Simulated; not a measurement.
Nuclear-site quantities of GeAs as the cell is scaled

```
CELL_PARAMETERS angstrom
-1.85750 1.85750 2.91600
1.85750 -1.85750 2.91600
1.85750 1.85750 -2.91600
ATOMIC_POSITIONS crystal
Ge 0.00000 0.00000 0.00000
As 0.41400 0.41400 0.00000
```

Atoms are numbered in the order listed.

Conventional cell: a = 3.715 Å, b = 3.715 Å, c = 5.832 Å, α = 90.00°, β = 90.00°, γ = 90.00°. Around Ge (atom 1) lie 5 As at 2.41 to 2.67 Å. As (atom 2) has 5 Ge at 2.41 to 2.67 Å as nearest neighbours.

The cell comes from COD entry 1528444, which wasn't checked; take it as a given geometry.

These are results of DFT, PBE, all-electron PAW with datasets made for the crystal, scalar-relativistic, not measurements.

Sampling and basis: a Γ-centred 14×14×14 k mesh, Fermi–Dirac smearing of 0.05 eV, cutoff 180 eV (chosen by the program for this cell), no spin polarisation.

The contact density is the mean electron density over the nuclear volume; its changes set Mössbauer isomer shifts. Changes below are taken from the unscaled cell, where it is 210343 e/Å³ at Ge1, 235581 e/Å³ at As2.

```tsv
V/V(cell)	P (GPa)	Δρ(0) Ge1 (e/Å³)	Δρ(0) As2 (e/Å³)
0.9500	8.4	-2.10	?
1.0000	3.6	0.00	0.00
1.0500	0.0	?	?
```

Fill in "Δρ(0) Ge1 (e/Å³)" for the row "1.0500".

2.07.

Fill in "Δρ(0) As2 (e/Å³)" for the row "1.0500".

1.82.

What belongs in the row "0.9500", column "Δρ(0) As2 (e/Å³)"?

-1.93.

The datasets are made afresh for each cell, so very small changes are uncertain.

Run times: 3 timed runs behind this (inputs of 2 atoms) needed 19 to 29 s of wall time each, on one thread of Arm Neoverse V1. Launch command: `dft run input.yaml --threads 1 --pin off --max-ram 2048MiB --backend cpu --events-out ev --progress --plain --runs-dir out`. The hosts were shared with other jobs. The program was a development build.
